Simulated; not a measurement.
Runs of the program on YSi. The structure is orthorhombic, space group Cmcm (No. 63). The conventional cell has a = 4.287 Å, b = 10.568 Å, c = 3.834 Å, α = 90.00°, β = 90.00°, γ = 90.00°. Y (site symmetry m2m) has 7 Si at 2.96 to 3.13 Å as nearest neighbours. Si (site symmetry m2m) has 2 Si at 2.49 Å as nearest neighbours. The cell is a database's computed one.

```tsv
task	level	cutoff (eV)	points for each segment of the path	gap on the mesh (eV)	pressure (GPa)	largest force (eV/Å)
band structure	HSE06	420	4	none	-0.7	0.09
band structure	PBEsol	420	14	none	-2.7	(a)
single point	r2SCAN0	500	-	none	(c)	(b)
single point	PBE0	420	-	none	-0.9	0.05
band structure	LDA	420	14	none	-4.8	(d)
band structure	r2SCAN	500	14	none	0.1	0.08
```

Alike in all rows: potentials or basis built-in PAW; no spin polarisation; cell as given; k mesh 4 × 4 × 4; smearing fermi-dirac 0.05 eV; the mesh is coarse, so values aren't converged.

Q: Fill in the values left out.

A: (a) 0.11; (b) 0.06; (c) -0.6; (d) 0.14.

Caveats: all runs use coarse meshes; the PAW data sets come from PBE, with cores solved anew for the run's functional, which leaves a small shift of forces and pressure; the thresholds are loose for stress (some runs).

A k mesh can miss the band edges, and the runs leave out spin-orbit coupling on Y.

A gap of «none» marks a metal or a gap under the smearing width.

Wall time of the runs with 4 atoms in the input: PBEsol band structure, 5.2 s; LDA band structure, 7.8 s; r2SCAN band structure, 12 s; PBE0 single point, 36 s; r2SCAN0 single point, 58 s; HSE06 band structure, 6.2 min. They ran on 2 threads of Arm Neoverse V1. Each time covers all that its run computed. The hosts were shared, so the times are rough. The program was a development build.
